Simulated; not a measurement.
Before relaxation, 1 MeOH a cell, donor, over a top H site (Si3N4, P6_3/m (No. 176), (1 0 0) face):

```
CELL_PARAMETERS angstrom
5.82274 0.00000 0.00000
0.00000 7.61868 0.00000
0.00000 0.00000 28.55422
ATOMIC_POSITIONS crystal
Si 0.12554 0.47095 0.33659
Si 0.62554 0.47095 0.33659
N 0.37554 0.00000 0.35344
N 0.87554 0.00000 0.35344
N 0.37554 0.36491 0.35422
N 0.87554 0.36491 0.35422
N 0.12554 0.67991 0.36113
N 0.62554 0.67991 0.36113
Si 0.37554 0.79014 0.37681
Si 0.87554 0.79014 0.37681
Si 0.37554 0.18080 0.39024
Si 0.87554 0.18080 0.39024
N 0.12554 0.18500 0.42355
N 0.62554 0.18500 0.42355
N 0.37554 0.81457 0.43724
N 0.87554 0.81457 0.43724
Si 0.12554 0.82361 0.47076
Si 0.62554 0.82361 0.47076
Si 0.12554 0.21542 0.48407
Si 0.62554 0.21542 0.48407
N 0.37554 0.32663 0.50016
N 0.87554 0.32663 0.50016
N 0.12554 0.64245 0.50828
N 0.62554 0.64245 0.50828
N 0.12554 0.00617 0.50582
N 0.62554 0.00617 0.50582
Si 0.37554 0.53508 0.52376
Si 0.87554 0.53508 0.52376
F 0.12554 0.48923 0.28073
F 0.62554 0.48923 0.28073
H 0.37554 0.01870 0.31830
H 0.87554 0.01870 0.31830
H 0.12554 0.98679 0.54100
H 0.62554 0.98679 0.54100
F 0.37554 0.51389 0.57966
F 0.87554 0.51389 0.57966
C 0.99516 0.10583 0.67032
O 0.01715 0.08576 0.62185
H 0.92524 0.98374 0.68617
H 0.87511 0.21546 0.67770
H 0.16472 0.13694 0.68617
H 0.12554 0.98679 0.61714
```

Method: DFT PBE+D3(BJ), scalar-relativistic, plane waves, PAW. Plane waves to 420 eV, a k mesh through Γ of 3×2×1 on the computed 42-atom cell and Gaussian smearing (0.05 eV); no spin polarisation. The cell repeats along c with a dipole correction in the vacuum.

Atoms 1, 2, 3, 4, 5, 6, 7, 8, 9, 10, 11, 12, 13, 14 (counted from 1) are held. The cell is fixed. Force threshold 0.04 eV/Å.

Problem. Where does it end?

Solution. The energy falls by 0.467 eV in 20 steps, to:

```xyz
42
Lattice="5.8227 0.0000 0.0000 0.0000 7.6187 0.0000 0.0000 0.0000 28.5542" Properties=species:S:1:pos:R:3 pbc="T T T"
Si    0.7310    3.5880    9.6112
Si    3.6424    3.5880    9.6112
N     2.1867    0.0000   10.0921
N     5.0981    0.0000   10.0921
N     2.1867    2.7802   10.1145
N     5.0981    2.7802   10.1145
N     0.7310    5.1800   10.3117
N     3.6424    5.1800   10.3117
Si    2.1867    6.0198   10.7596
Si    5.0981    6.0198   10.7596
Si    2.1867    1.3775   11.1430
Si    5.0981    1.3775   11.1430
N     0.7310    1.4095   12.0943
N     3.6424    1.4095   12.0943
N     2.1856    6.2161   12.4848
N     5.0959    6.1891   12.4809
Si    0.7292    6.2742   13.4373
Si    3.6418    6.2730   13.4386
Si    0.7298    1.6136   13.8291
Si    3.6414    1.6169   13.8277
N     2.1856    2.4696   14.2822
N     5.0973    2.4605   14.3115
N     0.7292    4.8742   14.4901
N     3.6412    4.8753   14.4944
N     0.7254    0.0274   14.4530
N     3.6465    0.0300   14.4497
Si    2.1846    4.0618   14.9336
Si    5.0973    4.0646   14.9245
F     0.7306    3.7269    8.0160
F     3.6431    3.7268    8.0160
H     2.1816    0.1427    9.0889
H     5.0928    0.1416    9.0887
H     0.4331    7.4774   15.4194
H     3.8282    7.4936   15.4421
F     2.1816    3.9192   16.5409
F     5.1012    3.9693   16.5490
C    -0.2134    7.6738   18.1601
O    -0.6855    6.9368   17.0276
H    -0.8440    7.5017   19.0457
H    -0.2645    8.7359   17.8922
H     0.8305    7.4192   18.4007
H    -0.6384    5.9826   17.2189
```

The end is the local minimum or symmetric point that this start leads to. The slab is only 5.4 Å thick, so the energy isn't converged with thickness.

Cost: 1 run of about 33 core-minutes, on Intel Xeon Processor @ 2.70GHz (shared hosts).